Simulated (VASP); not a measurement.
Input of a VASP 6.6.1 run:

The input INCAR:

```
PREC = Accurate
ENCUT = 600
EDIFF = 1E-6
ISMEAR = 0
SIGMA = 0.1
LREAL = False
LASPH = True
NELM = 100
ALGO = Normal
ISIF = 3
LWAVE = False
LCHARG = False
GGA = PE
IBRION = 2
NSW = 100
EDIFFG = -0.005
```

File KPOINTS:

```
Automatic mesh
0
Gamma
  14 14 14
```

POSCAR

```
TaRu
1.0
    3.1870000000      0.0000000000      0.0000000000
    0.0000000000      3.1870000000      0.0000000000
    0.0000000000      0.0000000000      3.1870000000
Ta Ru
1 1
Direct
    0.5000000000      0.5000000000      0.5000000000
    0.0000000000      0.0000000000      0.0000000000
```

Potentials or basis: VASP PAW PBE potentials, release 64 (Ta_pv, Ru_pv).

Launch:

```console
$ cat potpaw_PBE.64/Ta_pv/POTCAR potpaw_PBE.64/Ru_pv/POTCAR > POTCAR
$ mpirun -np 1 vasp_std > vasp.out
```

Question: Predict the band gap on the k mesh.

Answer: None (metal or under the smearing width).

Question: Estimate the space group after relaxing (to 0.05 Å).

Answer: Pm-3m (No. 221).

Question: Estimate the relaxed cell.

Answer: a = 3.174 Å, b = 3.174 Å, c = 3.174 Å, α = 90.00°, β = 90.00°, γ = 90.00°.

Question: Predict the relaxed volume.

Answer: 15.99 Å³/atom.

Step by step:
| step | energy change (eV) | largest force (eV/Å) | pressure (GPa) | volume (Å³) |
| --- | --- | --- | --- | --- |
| 1 | 0.0000 | 0.0000 | -3.01 | 32.37 |
| 2 | 0.0226 | 0.0000 | 8.65 | 30.97 |
| 3 | -0.0038 | 0.0000 | -0.06 | 31.98 |
| 4 | -0.0038 | 0.0000 | 0.03 | 31.97 |

Spin-orbit coupling is left out, which matters for the levels of Ta.

The PBE cell relaxation behind this (2 atoms in its input) took 80 s of wall time on one MPI rank of Intel Xeon 6975P-C (Granite Rapids). The host was shared, so the time is rough.
